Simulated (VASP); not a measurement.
# TlCl (Fm-3m) in VASP: notebook, part 2 of 2

VASP 6.6.1.

### 3 Single point, HSE(alpha, omega)

Input file POSCAR:

```
TlCl
1.0
    0.0000000000      3.2195507644      3.2195507644
    3.2195507644      0.0000000000      3.2195507644
    3.2195507644      3.2195507644      0.0000000000
Tl Cl
1 1
Direct
    0.0000000000      0.0000000000      0.0000000000
    0.5000000000      0.5000000000      0.5000000000
```

Input file INCAR.step1:

```
PREC = Accurate ; ENCUT = 520
EDIFF = 1E-5 ; ISMEAR = -1
SIGMA = 0.05 ; LREAL = F
LASPH = T ; NELM = 100
ALGO = Normal ; ISIF = 2
LWAVE = T ; LCHARG = F
NBANDS = 17 ; GGA = PE
```

Input file INCAR.step2:

```
PREC = Accurate ; ENCUT = 520
EDIFF = 1E-6 ; ISMEAR = -1
SIGMA = 0.05 ; LREAL = F
LASPH = T ; NELM = 100
ALGO = Normal ; ISIF = 2
LWAVE = F ; LCHARG = F
GGA = PE ; LHFCALC = T
HFSCREEN = 0.2 ; AEXX = 0.15
PRECFOCK = Fast ; NBANDS = 17
ISTART = 1
```

Input file KPOINTS:

```
regular mesh
0
Gamma
  4 4 4
```

Potentials or basis: VASP PAW PBE potentials, release 64 (Tl_d, Cl).

Launch:

```console
$ cat potpaw_PBE.64/Tl_d/POTCAR potpaw_PBE.64/Cl/POTCAR > POTCAR
$ cp INCAR.step1 INCAR
$ mpirun -np 1 vasp_std > vasp.out
$ cp INCAR.step2 INCAR
$ mpirun -np 1 vasp_std > vasp.out
```

OUTCAR:

```text
PREC = Accurate
   ENCUT = 520
   EDIFF = 1E-6
   ISMEAR = -1
   LREAL = F
   LASPH = T
   NELM = 100
   ISIF = 2
   GGA = PE
   LHFCALC = T
   HFSCREEN = 0.2
   AEXX = 0.15
   PRECFOCK = Fast
   ISTART = 1

 ion  position               nearest neighbor table
   1  0.000  0.000  0.000-   2 3.22   2 3.22   2 3.22   2 3.22   2 3.22   2 3.22
   2  0.500  0.500  0.500-   1 3.22   1 3.22   1 3.22   1 3.22   1 3.22   1 3.22

  LATTYP: Found a face centered cubic cell.
 ALAT       =     6.4391015288

  Lattice vectors:

 A1 = (   0.0000000000,   3.2195507644,   3.2195507644)
 A2 = (   3.2195507644,   0.0000000000,   3.2195507644)
 A3 = (   3.2195507644,   3.2195507644,   0.0000000000)

Analysis of symmetry for initial positions (statically):
=====================================================================
 Subroutine PRICEL returns:
 Original cell was already a primitive cell.

 Routine SETGRP: Setting up the symmetry group for a
 face centered cubic supercell.

[... 154 lines left out ...]
  free energy    TOTEN  =        -6.78998629 eV

  energy without entropy =       -6.78998629  energy(sigma->0) =       -6.78998629

 E-fermi :   2.4164     XC(G=0):  -7.3495

 val. band max:        1.2781308135   @ k =   0.5000   0.0000   0.0000
 cond. band min:       4.1632714481   @ k =   0.5000   0.0000   0.0000
 fundamental gap:      2.8851406346
 Fermi energy:         2.4164068204

 k-point     1 :       0.0000    0.0000    0.0000
  band No.  band energies     occupation
      1     -13.4847      2.00000
      2      -9.2520      2.00000
      3      -9.2520      2.00000
      4      -9.2520      2.00000
      5      -9.2353      2.00000
      6      -9.2353      2.00000
[... 137 lines left out ...]
      4      -9.2386      2.00000
      5      -9.1971      2.00000
      6      -9.1418      2.00000
[... 9 lines left out ...]
     16      14.3434      0.00000
     17      15.5495      0.00000

------------------------ aborting loop because EDIFF is reached ----------------------------------------

  FORCE on cell =-STRESS in cart. coord.  units (eV):
  Direction    XX          YY          ZZ          XY          YZ          ZX
  --------------------------------------------------------------------------------------
  -------------------------------------------------------------------------------------
  Total        0.3205820      0.3205820      0.3205820     -0.0000000     -0.0000000      0.0000000
  in kB        7.6954481      7.6954481      7.6954481     -0.0000000     -0.0000000      0.0000000
  external PRESSURE =       7.6954481 kB  Pullay stress =       0.0000000 kB

 VOLUME and BASIS-vectors are now :
 -----------------------------------------------------------------------------
  energy-cutoff  :      520.00
  volume of cell :       66.74
      direct lattice vectors                 reciprocal lattice vectors
     0.000000000  3.219550764  3.219550764    -0.155301170  0.155301170  0.155301170
     3.219550764  0.000000000  3.219550764     0.155301170 -0.155301170  0.155301170
     3.219550764  3.219550764  0.000000000     0.155301170  0.155301170 -0.155301170

 POSITION                                       TOTAL-FORCE (eV/Angst)
 -----------------------------------------------------------------------------------
      0.00000      0.00000      0.00000        -0.000000     -0.000000     -0.000000
      3.21955      3.21955      3.21955         0.000000      0.000000      0.000000
 -----------------------------------------------------------------------------------
    total drift:                               -0.000002     -0.000007      0.000001

  FREE ENERGIE OF THE ION-ELECTRON SYSTEM (eV)
  ---------------------------------------------------
  free  energy   TOTEN  =        -6.7899862865 eV

  energy  without entropy=       -6.7899862865  energy(sigma->0) =       -6.78998629
```

OSZICAR.step1:

```text
N       E                     dE             d eps       ncg     rms          rms(c)
DAV:   1     0.101119372017E+03    0.10112E+03   -0.10089E+04   280   0.103E+03
DAV:   2    -0.165044541337E+01   -0.10277E+03   -0.98641E+02   353   0.224E+02
DAV:   3    -0.643527270692E+01   -0.47848E+01   -0.47748E+01   298   0.423E+01
DAV:   4    -0.648155615218E+01   -0.46283E-01   -0.46275E-01   382   0.477E+00
DAV:   5    -0.648222484214E+01   -0.66869E-03   -0.66867E-03   333   0.528E-01    0.335E+00
DAV:   6    -0.610729790694E+01    0.37493E+00   -0.79124E-01   303   0.409E+00    0.210E+00
DAV:   7    -0.609411783288E+01    0.13180E-01   -0.17743E-01   314   0.170E+00    0.127E+00
DAV:   8    -0.610081371006E+01   -0.66959E-02   -0.27959E-02   296   0.107E+00    0.340E-01
DAV:   9    -0.609961883880E+01    0.11949E-02   -0.70728E-03   324   0.396E-01    0.947E-02
DAV:  10    -0.610013623730E+01   -0.51740E-03   -0.93771E-04   290   0.160E-01    0.272E-02
DAV:  11    -0.610016275359E+01   -0.26516E-04   -0.38735E-04   339   0.888E-02    0.226E-02
DAV:  12    -0.610015539119E+01    0.73624E-05   -0.42884E-05   313   0.373E-02
   1 F= -.61001554E+01 E0= -.61001554E+01  d E =-.109567E-09
```

Run time: 88 s. Hardware: 1 thread of Intel Xeon 6975P-C (Granite Rapids), shared host; peak memory 0.3 GiB.

What came out:

| Item | Value |
| --- | --- |
| Free energy | -6.7900 eV |
| Pressure | 0.8 GPa |
| Band gap on the k mesh | 2.89 eV, direct |

Caveat: the k mesh is coarse (spacing up to 0.42 Å⁻¹), so the values aren't converged, least of all with exact exchange; the PAW data sets were made with another functional, which shifts forces and pressure a little; spin-orbit coupling is left out, which as a rule narrows the gap of such compounds by several tenths of an eV.

### 4 Single point, HSE(alpha, omega)

POSCAR is that of step 3.

INCAR.step1 is that of step 3.

Edit INCAR.step2 of step 3 so:

```diff
@@ -7,3 +7,3 @@
 GGA = PE ; LHFCALC = T
-HFSCREEN = 0.2 ; AEXX = 0.15
+HFSCREEN = 0.2 ; AEXX = 0.2
 PRECFOCK = Fast ; NBANDS = 17
```

KPOINTS is that of step 3.

Launch:

```console
$ cat potpaw_PBE.64/Tl_d/POTCAR potpaw_PBE.64/Cl/POTCAR > POTCAR
$ cp INCAR.step1 INCAR
$ mpirun -np 1 vasp_std > vasp.out
$ cp INCAR.step2 INCAR
$ mpirun -np 1 vasp_std > vasp.out
```

It took 1.7 min on 1 thread of Intel Xeon 6975P-C (Granite Rapids), shared host; peak memory 0.3 GiB.

Results (log left out):

| Item | Value |
| --- | --- |
| Free energy | -7.0275 eV |
| Pressure | 0.7 GPa |
| Band gap on the k mesh | 3.04 eV, direct |

Levels at points of the mesh, in eV from the valence-band top:
```tsv
k point	band 7	band 8	band 9	band 10	band 11	band 12	band 13	band 14
(0.00, 0.00, 0.00)	-4.08	-2.16	-2.16	-2.16	7.81	7.81	7.81	9.74
(0.50, 0.00, 0.00)	-5.34	-1.99	-1.99	0.00	3.04	5.53	5.53	10.19
(0.50, 0.50, 0.00)	-3.56	-3.40	-2.62	-2.62	5.74	7.08	7.08	7.19
```

Caveat: the k mesh is coarse (spacing up to 0.42 Å⁻¹), so the values aren't converged, least of all with exact exchange; the PAW data sets were made with another functional, which shifts forces and pressure a little; spin-orbit coupling is left out, which as a rule narrows the gap of such compounds by several tenths of an eV.

### 5 Single point, HSE(alpha, omega)

POSCAR is that of step 4.

INCAR.step1 is that of step 4.

Edit INCAR.step2 of step 4 so:

```diff
@@ -7,3 +7,3 @@
 GGA = PE ; LHFCALC = T
-HFSCREEN = 0.2 ; AEXX = 0.2
+HFSCREEN = 0.2 ; AEXX = 0.25
 PRECFOCK = Fast ; NBANDS = 17
```

KPOINTS is that of step 4.

Launch:

```console
$ cat potpaw_PBE.64/Tl_d/POTCAR potpaw_PBE.64/Cl/POTCAR > POTCAR
$ cp INCAR.step1 INCAR
$ mpirun -np 1 vasp_std > vasp.out
$ cp INCAR.step2 INCAR
$ mpirun -np 1 vasp_std > vasp.out
```

Wall time 1.7 min (1 thread of Intel Xeon 6975P-C (Granite Rapids), shared host); peak memory 0.3 GiB.

Results (log left out):

| Property | Result |
| --- | --- |
| Free energy | -7.2686 eV |
| Pressure | 0.7 GPa |
| Band gap on the k mesh | 3.20 eV, direct |

Levels at points of the mesh, in eV from the valence-band top:
```
           k point  band 8  band 9  band 10  band 11  band 12  band 13
(0.00, 0.00, 0.00)   -2.24   -2.24    -2.24     8.04     8.04     8.04
(0.50, 0.00, 0.00)   -2.08   -2.08     0.00     3.20     5.71     5.71
(0.50, 0.50, 0.00)   -3.49   -2.71    -2.71     5.92     7.29     7.29
```

Caveat: the k mesh is coarse (spacing up to 0.42 Å⁻¹), so the values aren't converged, least of all with exact exchange; the PAW data sets were made with another functional, which shifts forces and pressure a little; spin-orbit coupling is left out, which as a rule narrows the gap of such compounds by several tenths of an eV.

### 6 For comparison

An earlier run on the cell as given: functional PBE; potentials or basis VASP PAW PBE potentials, release 64 (Tl_d, Cl); cutoff 520 eV; k mesh 7 × 7 × 7; occupations fermi-dirac, width 0.05 eV; no spin polarisation.

- Pressure: 0.8 GPa
- Band gap on the k mesh: 2.72 eV, direct

### 7 Summary

```csv
level,k mesh,share of exact exchange,grid for exact exchange (PRECFOCK),mesh quality,gap on the mesh (eV),pressure (GPa)
"HSE(alpha, omega)",4 × 4 × 4,0.1,Fast,coarse,2.73,0.8
"HSE(alpha, omega)",4 × 4 × 4,0.15,Fast,coarse,2.89,0.8
"HSE(alpha, omega)",4 × 4 × 4,0.2,Fast,coarse,3.04,0.7
"HSE(alpha, omega)",4 × 4 × 4,0.25,Fast,coarse,3.20,0.7
PBE,7 × 7 × 7,-,-,not flagged,2.72,0.8
```

Alike in all rows: task single point; potentials or basis VASP PAW PBE potentials, release 64 (Tl_d, Cl); no spin polarisation; cell as given; cutoff (eV) 520; smearing fermi-dirac 0.05 eV.

Caveats: some runs use coarse meshes; spin-orbit coupling is left out, which as a rule narrows the gap of such compounds by several tenths of an eV; the PAW data sets were made with another functional, which shifts forces and pressure a little (some runs); an odd mesh through Γ misses points on the zone boundary, where band edges often lie (some runs).

Total energies depend on the potentials used, so only differences within one code and one set of settings carry meaning.
